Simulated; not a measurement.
# TiAu (Pmma): which magnetic order lies lowest

An exercise on one series of results from a longer session: the logs are not shown, and one member is left open.

Method: DFT r²SCAN, scalar-relativistic, plane waves, PAW.

### The structure to begin with

It takes space group Pmma (No. 51, orthorhombic). The conventional cell has a = 4.601 Å, b = 2.976 Å, c = 4.927 Å, α = 90.00°, β = 90.00°, γ = 90.00°. Ti (site symmetry mm2) is surrounded by 8 Au at 2.83 to 2.90 Å and 4 Ti at 2.91 to 2.98 Å. Au (site symmetry mm2) has 8 Ti at 2.83 to 2.90 Å and 4 Au at 2.88 to 2.98 Å as nearest neighbours.

Structure file:

```
Ti Au
1.0
     4.60072    0.00000    0.00000
     0.00000    2.97589    0.00000
     0.00000    0.00000    4.92737
Ti Au
2 2
Direct
  0.25000 0.00000 0.81915
  0.75000 0.00000 0.18085
  0.25000 0.50000 0.32375
  0.75000 0.50000 0.67625
```

An earlier run at r²SCAN left this cell at 16.865 Å³/atom and -0.10 GPa (8×14×8 mesh).

Set-up of the first run:

Input file input.yaml:

```yaml
crystal:
  lattice:
    - [-4.6007176953, 0.0, 0.0]
    - [0.0, 0.0, -4.9273730343]
    - [0.0, -5.9517786492, 0.0]
  atoms:
    - { symbol: Ti, position: [-0.25, -0.8191546493, 0.0], spin: 1.0 }
    - { symbol: Ti, position: [-0.75, -0.1808453507, 0.0], spin: 1.0 }
    - { symbol: Au, position: [-0.25, -0.3237544671, -0.25] }
    - { symbol: Au, position: [-0.75, -0.6762455329, -0.25] }
    - { symbol: Ti, position: [-0.25, -0.8191546493, 0.5], spin: 1.0 }
    - { symbol: Ti, position: [-0.75, -0.1808453507, 0.5], spin: 1.0 }
    - { symbol: Au, position: [-0.25, -0.3237544671, 0.25] }
    - { symbol: Au, position: [-0.75, -0.6762455329, 0.25] }
basis:
  ecutwfc: 500
  ecutrho_ratio: 4
kpoints:
  mp_grid: { grid: [8, 6, 6] }
hamiltonian:
  xc: r2scan
scf:
  occupations: { method: gaussian, width: 0.05 }
  lower_state_search: "off"
output:
  forces: true
  stress: true
  eigenvalues: true
  populations: true
magnetization:
  spin_polarized: true
```

Command:

```console
> dft run input.yaml --threads 8 --pin off --max-ram 22528MiB --backend cpu --events-out ev --progress --plain --runs-dir out
```

Steps of the session up to this table: Ferromagnetic, larger cell; Antiferromagnetic, propagation vector (0, 1/2, 0); Antiferromagnetic, in the cell as typed; Antiferromagnetic, propagation vector (0, 1/2, 1/2); Antiferromagnetic, propagation vector (0, 0, 1/2); No spin polarisation.

One table of the session follows, with a row left open; its other results are not shown here.

```
                                                order  above the lowest (meV/atom)  largest moment (μB)  pressure (GPa)
                                        ferromagnetic                          0.0                 0.87            -0.1
antiferromagnetic, propagation vector (0, 1/2, 0) (1)                         23.4                 0.87            -0.3
antiferromagnetic, propagation vector (0, 1/2, 0) (2)                         98.2                 0.00            -2.3
              antiferromagnetic, in the cell as typed                            ?                    ?               ?
  antiferromagnetic, propagation vector (0, 1/2, 1/2)                         97.1                 0.00            -2.3
    antiferromagnetic, propagation vector (0, 0, 1/2)                         72.1                 0.58            -0.9
                                 no spin polarisation                         98.9                 0.00            -2.3
```

**Question.** Estimate the row for antiferromagnetic, in the cell as typed.

**Answer.** above the lowest (meV/atom): 74.5; largest moment (μB): 0.69; pressure (GPa): -0.6. In the column «above the lowest (meV/atom)» it lies between antiferromagnetic, propagation vector (0, 0, 1/2) (72.1) and antiferromagnetic, propagation vector (0, 1/2, 1/2) (97.1).

The first row is the run of the earlier session that started with parallel moments (-7834.4196 eV/atom).

To keep in mind: Only these orders were tried, at zero temperature; the one found in experiment may not be among them. Warnings in the runs' records: stability check not made, seeded moment not kept.

Wall-clock times, where recorded: r2SCAN single point (9 runs, 4 to 8 atoms), 14 s to 4.8 min each; r2SCAN fixed-volume relaxation (4 atoms), 2.5 min; r2SCAN cell relaxation (8 atoms), 9.2 min. They ran on 8 threads of Arm Neoverse N1. Each time covers all that its run computed. The hosts were shared with other jobs. The program was a development build.
